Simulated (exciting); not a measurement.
NbRu:

```
Ru Nb
1.0
     3.00000    0.00000    0.00000
     0.00000    3.00000    0.00000
     0.00000    0.00000    3.38000
Ru Nb
1 1
Direct
  0.50000 0.50000 0.50000
  0.00000 0.00000 0.00000
```

```yaml
Program: exciting sodium
Task: single point
Functional: PBEsol
Potentials_or_basis: all-electron LAPW+lo, shipped species files, valence relativity iora*
rgkmax: 9
k_mesh: 9 × 9 × 8
Occupations: fermi-dirac, width 0.05 eV
Spin: no spin polarisation
gmaxvr_cutoff_of_density_and_potential: 14 1/bohr
lmaxapw_and_lmaxmat: 10
lmaxvr: 8
nempty: 18
Valence_relativity: iora*
epsengy: 1e-05 Ha
epspot: 1e-05 Ha
maxscl: 60
Muffin-tin_radii: Ru 2.3, Nb 2.3 bohr
```

On this cell: largest force under 0.003 eV/Å; band gap on the k mesh none (metal or under the smearing width).

The same run follows on a disturbed copy (atoms moved at random, drawn with an rms of 0.05 Å):

```xyz
2
Lattice="3.0000 0.0000 0.0000 0.0000 3.0000 0.0000 0.0000 0.0000 3.3800" Properties=species:S:1:pos:R:3 pbc="T T T"
Ru    1.4928    1.5349    1.7247
Nb   -0.0354   -0.0095   -0.0319
```

Task: What does the disturbed cell give?

Result: The energy (extrapolated to zero smearing) moves by +8.1 meV/atom; largest force 0.390 eV/Å; band gap on the k mesh none (metal or under the smearing width).

Forces on the atoms (eV/Å):
```
Ru  -0.144 -0.224 -0.284
Nb   0.144  0.224  0.284
```

Caveats: the free energy is that total less TS from the occupations.

Cost: of two timed runs behind this (PBEsol single point; inputs of 2 atoms), the shorter needed 1.8 min of wall time and the longer 16 min, on one thread of Arm Neoverse V1. Launch command: `OMP_NUM_THREADS=1 exciting_smp`. The hosts were shared, so the times are rough.
